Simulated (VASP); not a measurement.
**Cd3P2: single point with PBE**

Crystal: Cd3P2.

```
Cd P
1.0
     6.06000    0.00000    0.00000
     0.00000    6.06000    0.00000
     0.00000    0.00000    6.06000
Cd P
6 4
Cartesian
  0.0000 3.0300 3.0300
  0.0000 3.0300 0.0000
  3.0300 0.0000 3.0300
  0.0000 0.0000 3.0300
  3.0300 0.0000 0.0000
  3.0300 3.0300 0.0000
  1.5150 1.5150 1.5150
  1.5150 4.5450 4.5450
  4.5450 4.5450 1.5150
  4.5450 1.5150 4.5450
```

```yaml
Program: VASP 6.6.1
Task: single point
Functional: PBE
Potentials_or_basis: VASP PAW PBE potentials, release 64 (Cd, P)
Cutoff: 520 eV
k_mesh: 4 × 4 × 4
Occupations: gaussian, width 0.1 eV
Spin: no spin polarisation
Dipole_correction: no
Further_INCAR_settings: ALGO = Fast; EDIFF = 1e-07; NBANDS = 57
```

```
Pressure               : 6.9 GPa
Band gap on the k mesh : none (metal or under the smearing width)
```

Levels at points of the mesh, in eV from the Fermi level:
```
           k point  band 44  band 45  band 46  band 47  band 48  band 49
(0.00, 0.00, 0.00)    -0.37    -0.03    -0.03     0.16     0.16     0.16
(0.50, 0.00, 0.00)    -1.70    -1.04    -1.04     1.52     1.52     2.33
(0.50, 0.50, 0.00)    -1.44    -0.48    -0.48     1.38     1.38     2.59
(0.50, 0.50, 0.50)    -0.28    -0.28    -0.28    -0.23    -0.23    -0.23
```

Run time: 90 s on 1 thread of Intel(R) Xeon(R) Platinum 8559C (Emerald Rapids) (shared host), peak memory 0.37 GiB.
